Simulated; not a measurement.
## SnAs: do energies and stresses tell the same story?

Level of theory: DFT PBEsol, scalar-relativistic, plane waves, PAW.

Settings: cutoff 420 eV, Γ-centred mesh 12×12×12 on the computed 2-atom cell, Gaussian smearing of 0.10 eV; no spin polarisation.

Relaxed cell: Fm-3m, a = 5.713 Å, b = 5.713 Å, c = 5.713 Å, α = 90.00°, β = 90.00°, γ = 90.00°, 2 atoms in the primitive cell. Whether it is the stable form of this composition wasn't checked.

Energies at zero smearing and pressures from the stress tensor, at volumes with shape and atoms relaxed:
```csv
V (Å³/atom),E − E(first) (meV/atom),P (GPa)
21.909,0.00,5.21
22.608,-16.35,2.36
23.308,-21.25,-0.04
24.007,-16.51,-2.05
24.706,-3.73,-3.74
```

Question: Check P = −dE/dV between neighbouring volumes, and get the bulk modulus from the pressures alone.

Answer: With 1 eV/Å³ = 160.2 GPa:
```csv
middle V (Å³/atom),−ΔE/ΔV (GPa),mean P (GPa)
22.259,3.746,3.784
22.958,1.124,1.161
23.657,-1.086,-1.044
24.356,-2.930,-2.893
```

The two differ by 0.04 GPa at most. The mean of two end pressures misses the average over a step by about ΔV² P″/12, up to 0.04 GPa here; with that taken off 0.01 GPa remains. Around V = 23.308 Å³/atom, the two neighbours give B = −V ΔP/ΔV = 23.308 × 4.41 / 1.398 = 73.5 GPa, against B0 = 73.5 GPa from the Birch–Murnaghan fit of the energies.

Wall times with 2 atoms in the input, where recorded: PBEsol single point (5 runs), 1.5 to 17 s each on one thread of virtual AMD Turin (Zen 5); PBEsol cell relaxation, 14 s on one thread of Arm Neoverse V1. The times give a sense of scale, and aren't a controlled comparison. The hosts were shared with other jobs. The program was a development build.
